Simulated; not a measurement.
# Notes on CuAgO2

```yaml
crystal:
  lattice:
    - [3.04355, 1.40706, 0.00000]
    - [6.08710, -2.81412, 0.00000]
    - [1.81696, 0.00000, -5.59635]
  atoms:
    - { symbol: O, position: [0.14570, 0.07285, 0.30100] }
    - { symbol: O, position: [0.14570, 0.57285, 0.30100] }
    - { symbol: O, position: [0.85430, 0.42715, 0.69900] }
    - { symbol: O, position: [0.85430, 0.92715, 0.69900] }
    - { symbol: Ag, position: [0.00000, 0.00000, 0.00000] }
    - { symbol: Ag, position: [0.00000, 0.50000, 0.00000] }
    - { symbol: Cu, position: [0.50000, 0.25000, 0.50000] }
    - { symbol: Cu, position: [0.50000, 0.75000, 0.50000] }
```

Single point with PBE, with U_eff = 3.27 eV on Cu d (atomic projectors), collinear spin. Cutoff 420 eV, PAW datasets, 7×4×3 Γ-centred k mesh, fermi-dirac filling (width 0.0327 eV).

The state carries no moments; the state need not be the lowest.

- At the Fermi level: It is a metal on this mesh, though the bands barely overlap, with about 1.1 states/eV a cell as the mean within 0.25 eV of the Fermi level, mostly O p (50 %), Ag d (23 %) and Cu d (20 %).
- Stress: The pressure is 2.9 GPa (compression positive), so with the atoms held at these fractions the cell would first expand. The principal stresses -0.1, 4.1, 4.9 GPa differ, so its shape would change too.
- Contacts: O–Cu at 1.87 Å: least valence density 0.80 e/Å³ and ELF 0.27 there. Ag–O at 2.21 Å: least valence density 0.48 e/Å³ and ELF 0.16 there. Both are smooth PAW fields, read partly inside the augmentation spheres.
- Forces: The largest is on O1 (and as large on other atoms): 0.50 eV/Å, components (-0.12, 0.01, 0.48). It makes 120° with the line to a nearest neighbour, Cu8 at 1.87 Å.
- Charges: Bader charges in e: Cu +1.14, Ag +0.66, O -0.90. In the mean Cu gives up most and O takes most.

Origin: a database entry at a rescaled volume. Caveats: the input typed no starting moments; the k mesh is coarse if the cell is a metal.

Run time: the run behind this (8 atoms in its input) needed 90 s of wall time on one thread (processor not recorded). The program was a development build.
